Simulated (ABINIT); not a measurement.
# SiC (Moissanite 3C) (F-43m) in ABINIT: a series of runs

Runs on SiC (Moissanite 3C). Level: LDA. Tasks: single point, relaxation of cell and atoms.

All numbers are computed with ABINIT 10.8.3 (patched build); they aren't measurements. Logs are shortened: lines on timing, memory, paths and dates and some standing lists are left out, and cuts for length are marked. The log counts tension as positive stress, the text compression.

**The experiment to reproduce.**

From “Insight into the structural, elastic and electronic properties of a new orthorhombic 6O-SiC polytype”, 2020, pmc:7200658, for a bulk crystal of SiC: band gap 2.4 eV (indirect).

The results are compared with them further down.

### 1 The structure

It takes space group F-43m (No. 216, cubic). Conventional cell: a = 4.358 Å, b = 4.358 Å, c = 4.358 Å, α = 90.00°, β = 90.00°, γ = 90.00°. Around Si (site symmetry -43m) lie 4 C at 1.89 Å. C (site symmetry -43m) is surrounded by 4 Si at 1.89 Å.

### 2 Single point, LDA

run.abi

```
# Pseudopotentials
pp_dirpath "./"
pseudos "Si.upf, C.upf"

# Structure
acell 3.0815713524 3.0815713524 3.0815713524 Angstrom
rprim
     0.0000000000     0.7071067812     0.7071067812
     0.7071067812     0.0000000000     0.7071067812
     0.7071067812     0.7071067812     0.0000000000
ntypat 2
znucl 14 6
natom 2
typat 1 2
xred
     0.0000000000     0.0000000000     0.0000000000
     0.7500000000     0.7500000000     0.7500000000

# Plane-wave basis
ecut 41.0

# k points
kptopt 1
ngkpt 8 8 8
nshiftk 1
shiftk 0.0 0.0 0.0

# Exchange and correlation
ixc 7

# Bands and occupations
nband 8
occopt 3
tsmear 0.05 eV

# SCF cycle
nstep 100
tolvrs 1.0e-10

# Output
iomode 3
prtwf 0
prtden 0
prteig 0
prtebands 0
```

Potentials or basis: PseudoDojo NC SR LDA v0.4.1 standard.

Command:

```bash
$ abinit run.abi > log 2>&1
```

run.abo:

```text
.Version 10.8.3 of ABINIT
 Symmetries : space group F-4 3 m (#216); Bravais cF (face-center cubic)
================================================================================
 Values of the parameters that define the memory need of the present run
     intxc =       0    ionmov =       0      iscf =       7    lmnmax =       6
     lnmax =       6     mgfft =      36  mpssoang =       3    mqgrid =    3001
     natom =       2  nloc_mem =       1    nspden =       1   nspinor =       1
    nsppol =       1      nsym =      24    n1xccc =    2501    ntypat =       2
    occopt =       3   xclevel =       1
       mpw =        1768          nfft =       46656          nkpt =          29
================================================================================
================================================================================

--------------------------------------------------------------------------------
------------- Echo of variables that govern the present computation ------------
--------------------------------------------------------------------------------
 -outvars: echo values of preprocessed input variables --------
            acell      5.8233258935E+00  5.8233258935E+00  5.8233258935E+00 Bohr
              amu      2.80855000E+01  1.20110000E+01
             ecut      4.10000000E+01 Hartree
              ixc           7
         kptrlatt        8    0    0      0    8    0      0    0    8
          kptrlen      4.65866071E+01
            natom           2
            nband           8
            ngfft          36      36      36
             nkpt          29
            nstep         100
             nsym          24
           ntypat           2
           occopt           3
           prtden           0
        prtebands           0
           prteig           0
            prtwf           0
            rprim      0.0000000000E+00  7.0710678120E-01  7.0710678120E-01
                       7.0710678120E-01  0.0000000000E+00  7.0710678120E-01
                       7.0710678120E-01  7.0710678120E-01  0.0000000000E+00
          spgroup         216
           tolvrs      1.00000000E-10
           tsmear      1.83746611E-03 Hartree
            typat      1  2
           xangst      0.0000000000E+00  0.0000000000E+00  0.0000000000E+00
                       3.2685000001E+00  3.2685000001E+00  3.2685000001E+00
            xcart      0.0000000000E+00  0.0000000000E+00  0.0000000000E+00
                       6.1765698426E+00  6.1765698426E+00  6.1765698426E+00
             xred      0.0000000000E+00  0.0000000000E+00  0.0000000000E+00
                       7.5000000000E-01  7.5000000000E-01  7.5000000000E-01
            znucl       14.00000    6.00000

================================================================================

 chkinp: Checking input parameters for consistency.

================================================================================
== DATASET  1 ==================================================================

--- !DatasetInfo
iteration_state: {dtset: 1, }
dimensions: {natom: 2, nkpt: 29, mband: 8, nsppol: 1, nspinor: 1, nspden: 1, mpw: 1768, }
cutoff_energies: {ecut:  41.0, pawecutdg:  -1.0, }
electrons: {nelect:   8.00000000E+00, charge:   0.00000000E+00, occopt:   3.00000000E+00, tsmear:   1.83746611E-03, }
meta: {optdriver: 0, ionmov: 0, optcell: 0, iscf: 7, paral_kgb: 0, }
...

 Exchange-correlation functional for the present dataset will be:
  LDA: Perdew-Wang 92 LSD fit to Ceperley-Alder data - ixc=7
  J.P.Perdew and Y.Wang, PRB 45, 13244 (1992)

 Real(R)+Recip(G) space primitive vectors, cartesian coordinates (Bohr,Bohr^-1):
 R(1)=  0.0000000  4.1177132  4.1177132  G(1)= -0.1214266  0.1214266  0.1214266
 R(2)=  4.1177132  0.0000000  4.1177132  G(2)=  0.1214266 -0.1214266  0.1214266
 R(3)=  4.1177132  4.1177132  0.0000000  G(3)=  0.1214266  0.1214266 -0.1214266
 Unit cell volume ucvol=  1.3963629E+02 bohr^3
 Angles (23,13,12)=  6.00000000E+01  6.00000000E+01  6.00000000E+01 degrees

 getcut: wavevector=  0.0000  0.0000  0.0000  ngfft=  36  36  36
         ecut(hartree)=     41.000   => boxcut(ratio)=   2.14474

--- Pseudopotential description ------------------------------------------------
- pspini: atom type   1  psp file is ./Si.upf
12 -1012 2 -1 1510                            pspcod,pspxc,lmax,lloc,mmax
     nproj     2     2     2

- pspini: atom type   2  psp file is ./C.upf
12 -1012 1 -1 1234                            pspcod,pspxc,lmax,lloc,mmax
     nproj     2     2     0

   8.81685569E+01                                ecore*ucvol(ha*bohr**3)
--------------------------------------------------------------------------------

================================================================================

--- !BeginCycle
iteration_state: {dtset: 1, }
solver: {iscf: 7, nstep: 100, nline: 4, wfoptalg: 0, }
tolerances: {tolvrs: 1.00E-10, }
...

     iter   Etot(hartree)      deltaE(h)  residm     vres2
 ETOT  1  -10.207353646600    -1.021E+01 1.195E-01 5.785E+02
 ETOT  2  -10.268905844812    -6.155E-02 7.955E-02 2.628E+02
 ETOT  3  -10.316460863746    -4.756E-02 2.455E-03 2.676E-01
 ETOT  4  -10.316514439259    -5.358E-05 2.231E-03 2.632E-03
 ETOT  5  -10.316514735563    -2.963E-07 9.206E-05 1.112E-04
 ETOT  6  -10.316514746950    -1.139E-08 1.189E-04 6.091E-07
 ETOT  7  -10.316514747019    -6.871E-11 1.762E-05 6.443E-09
 ETOT  8  -10.316514747019    -7.248E-13 2.432E-05 7.431E-11

 At SCF step    8       vres2   =  7.43E-11 < tolvrs=  1.00E-10 =>converged.

 Cartesian components of stress tensor (hartree/bohr^3)
  sigma(1 1)=  1.68053507E-04  sigma(3 2)=  0.00000000E+00
  sigma(2 2)=  1.68053507E-04  sigma(3 1)=  0.00000000E+00
  sigma(3 3)=  1.68053507E-04  sigma(2 1)=  0.00000000E+00

--- !ResultsGS
iteration_state: {dtset: 1, }
comment   : Summary of ground state results
lattice_vectors:
- [  0.0000000,   4.1177132,   4.1177132, ]
- [  4.1177132,   0.0000000,   4.1177132, ]
- [  4.1177132,   4.1177132,   0.0000000, ]
lattice_lengths: [   5.82333,    5.82333,    5.82333, ]
lattice_angles: [ 60.000,  60.000,  60.000, ] # degrees, (23, 13, 12)
lattice_volume:   1.3963629E+02
convergence: {deltae: -7.248E-13, res2:  7.431E-11, residm:  2.432E-05, diffor: null, }
etotal    :  -1.03165147E+01
entropy   :   0.00000000E+00
fermie    :   2.85747957E-01
cartesian_stress_tensor: # hartree/bohr^3
- [  1.68053507E-04,   0.00000000E+00,   0.00000000E+00, ]
- [  0.00000000E+00,   1.68053507E-04,   0.00000000E+00, ]
- [  0.00000000E+00,   0.00000000E+00,   1.68053507E-04, ]
pressure_GPa:  -4.9443E+00
xred      :
- [  0.0000E+00,   0.0000E+00,   0.0000E+00, Si]
- [  7.5000E-01,   7.5000E-01,   7.5000E-01,  C]
cartesian_forces: # hartree/bohr
- [ -0.00000000E+00,  -0.00000000E+00,  -0.00000000E+00, ]
- [ -0.00000000E+00,  -0.00000000E+00,  -0.00000000E+00, ]
force_length_stats: {min:   0.00000000E+00, max:   0.00000000E+00, mean:   0.00000000E+00, }
...

 Integrated electronic density in atomic spheres:
 ------------------------------------------------
 Atom  Sphere_radius  Integrated_density
    1        2.00000          1.93305104
    2        2.00000          4.19799572
================================================================================

 ----iterations are completed or convergence reached----

 Mean square residual over all n,k,spin=   26.400E-08; max=  24.323E-06
 reduced coordinates (array xred) for    2 atoms
       0.000000000000      0.000000000000      0.000000000000
       0.750000000000      0.750000000000      0.750000000000
 rms dE/dt=  0.0000E+00; max dE/dt=  0.0000E+00; dE/dt below (all hartree)
    1       0.000000000000      0.000000000000      0.000000000000
    2       0.000000000000      0.000000000000      0.000000000000

 cartesian coordinates (angstrom) at end:
    1      0.00000000000000     0.00000000000000     0.00000000000000
    2      3.26850000005054     3.26850000005054     3.26850000005054

 cartesian forces (hartree/bohr) at end:
    1     -0.00000000000000    -0.00000000000000    -0.00000000000000
    2     -0.00000000000000    -0.00000000000000    -0.00000000000000
 frms,max,avg= 0.0000000E+00 0.0000000E+00   0.000E+00  0.000E+00  0.000E+00 h/b

 cartesian forces (eV/Angstrom) at end:
    1     -0.00000000000000    -0.00000000000000    -0.00000000000000
    2     -0.00000000000000    -0.00000000000000    -0.00000000000000
 frms,max,avg= 0.0000000E+00 0.0000000E+00   0.000E+00  0.000E+00  0.000E+00 e/A
 length scales=  5.823325893479  5.823325893479  5.823325893479 bohr
              =  3.081571352400  3.081571352400  3.081571352400 angstroms
 Fermi (or HOMO) energy (hartree) =   0.28575   Average Vxc (hartree)=  -0.42137
 Eigenvalues (hartree) for nkpt=  29  k points:
 kpt#   1, nband=  8, wtk=  0.00195, kpt=  0.0000  0.0000  0.0000 (reduced coord)
  -0.30202    0.26114    0.26114    0.26114    0.49217    0.52585    0.52585    0.52585
      occupation numbers for kpt#   1
   2.00000    2.00000    2.00000    2.00000    0.00000    0.00000    0.00000    0.00000
 prteigrs : prtvol=0 or 1, do not print more k-points.

--- !EnergyTerms
iteration_state     : {dtset: 1, }
comment             : Components of total free energy in Hartree
kinetic             :  5.91951137911763E+00
hartree             :  1.15554725584966E+00
xc                  : -3.77809548265249E+00
Ewald energy        : -1.04656108773520E+01
psp_core            :  6.31415798579652E-01
local_psp           : -4.07579111881138E+00
non_local_psp       :  2.96508299459902E-01
internal            : -1.03165147458091E+01
'-kT*entropy'       : -1.21036982670113E-09
total_energy        : -1.03165147470194E+01
total_energy_eV     : -2.80726667493505E+02
band_energy         :  3.63836856526868E-01
...

 Cartesian components of stress tensor (hartree/bohr^3)
  sigma(1 1)=  1.68053507E-04  sigma(3 2)=  0.00000000E+00
  sigma(2 2)=  1.68053507E-04  sigma(3 1)=  0.00000000E+00
  sigma(3 3)=  1.68053507E-04  sigma(2 1)=  0.00000000E+00

-Cartesian components of stress tensor (GPa)         [Pressure= -4.9443E+00 GPa]
- sigma(1 1)=  4.94430488E+00  sigma(3 2)=  0.00000000E+00
- sigma(2 2)=  4.94430488E+00  sigma(3 1)=  0.00000000E+00
- sigma(3 3)=  4.94430488E+00  sigma(2 1)=  0.00000000E+00

== END DATASET(S) ==============================================================
================================================================================

 -outvars: echo values of variables after computation  --------
            acell      5.8233258935E+00  5.8233258935E+00  5.8233258935E+00 Bohr
           etotal     -1.0316514747E+01
            fcart     -0.0000000000E+00 -0.0000000000E+00 -0.0000000000E+00
                      -0.0000000000E+00 -0.0000000000E+00 -0.0000000000E+00
            rprim      0.0000000000E+00  7.0710678120E-01  7.0710678120E-01
                       7.0710678120E-01  0.0000000000E+00  7.0710678120E-01
                       7.0710678120E-01  7.0710678120E-01  0.0000000000E+00
           strten      1.6805350694E-04  1.6805350694E-04  1.6805350694E-04
                       0.0000000000E+00  0.0000000000E+00  0.0000000000E+00
           xangst      0.0000000000E+00  0.0000000000E+00  0.0000000000E+00
                       3.2685000001E+00  3.2685000001E+00  3.2685000001E+00
             xred      0.0000000000E+00  0.0000000000E+00  0.0000000000E+00
                       7.5000000000E-01  7.5000000000E-01  7.5000000000E-01
 Calculation completed.
```

Wall time 9 s (1 thread of Arm Neoverse V2, shared host); peak memory 0.06 GiB.

What came out:

```yaml
Free_energy: -280.7267 eV
Pressure: -4.9 GPa
Band_gap_on_the_k_mesh: 1.33 eV, indirect (least direct gap 4.53 eV)
Valence_electrons_inside_the_program's_atomic_spheres: Si 1.93; C 4.20
```

### 3 Relaxation of cell and atoms, LDA

run.abi

```
pp_dirpath "./"
pseudos "Si.upf, C.upf"

acell 3.0815713524 3.0815713524 3.0815713524 Angstrom
rprim
     0.0000000000     0.7071067812     0.7071067812
     0.7071067812     0.0000000000     0.7071067812
     0.7071067812     0.7071067812     0.0000000000
ntypat 2
znucl 14 6
natom 2
typat 1 2
chkprim 0
chksymtnons 0
tolsym 1.0e-6
xred
            0.0            0.0            0.0
            3/4            3/4            3/4

ecut 41.0
ecutsm 0.5

kptopt 1
ngkpt 8 8 8
nshiftk 1
shiftk 0.0 0.0 0.0

ixc 7

nband 8
occopt 3
tsmear 0.05 eV

nstep 80
tolvrs 1.0e-12

iomode 3
prteig 0
prtebands 0
prtwf 0
prtden 0

ionmov 22
optcell 2
ntime 50
tolmxf 2.0e-5
dilatmx 1.08
```

Potentials or basis: PseudoDojo NC SR LDA v0.4.1 standard.

Command:

```bash
$ abinit run.abi > log 2>&1
```

It took 32 s on 1 thread of Intel Xeon 6975P-C (Granite Rapids), shared host; peak memory 0.08 GiB.

It converged, with:

```yaml
Free_energy: -280.7336 eV
Relaxed_volume: 10.12 Å³/atom
Relaxed_cell: a = 3.059 Å, b = 3.059 Å, c = 3.059 Å, α = 60.00°, β = 60.00°, γ = 60.00°
Space_group_after_relaxing_to_0.05_Å: F-43m (No. 216)
Energy_gained_by_relaxing: 3.5 meV/atom
Ionic_steps: 4
Pressure_after_relaxing: 0.0 GPa
Band_gap_on_the_k_mesh: 1.31 eV, indirect (least direct gap 4.55 eV)
```

The path:
```
step  energy change (eV)  largest force (eV/Å)  pressure (GPa)  volume (Å³)
   1              0.0000                0.0000           -4.87        20.69
   2             -0.0063                0.0000           -1.65        20.39
   3             -0.0070                0.0000            0.04        20.23
   4             -0.0070                0.0000            0.00        20.24
```

Final structure:
```cif
data_structure
_symmetry_space_group_name_H-M 'P 1'
_symmetry_Int_Tables_number 1
_cell_length_a 3.0588
_cell_length_b 3.0588
_cell_length_c 3.0588
_cell_angle_alpha 60.000
_cell_angle_beta 60.000
_cell_angle_gamma 60.000
_cell_volume 20.24
loop_
_atom_site_label
_atom_site_type_symbol
_atom_site_fract_x
_atom_site_fract_y
_atom_site_fract_z
_atom_site_occupancy
Si1 Si 0.00000 0.00000 0.00000 1
C1 C 0.75000 0.75000 0.75000 1
```

### 4 How close it comes

Step 2. Measured gap of SiC: 2.4 eV (indirect; quoted in “Insight into the structural, elastic and electronic properties of a new orthorhombic 6O-SiC polytype”, 2020, pmc:7200658). This calculation gives 1.33 eV (-1.07 eV). The value is that of LDA on a finite k mesh, which can miss the band edges, without temperature or zero-point motion. Semilocal functionals fall short of measured gaps as a rule.
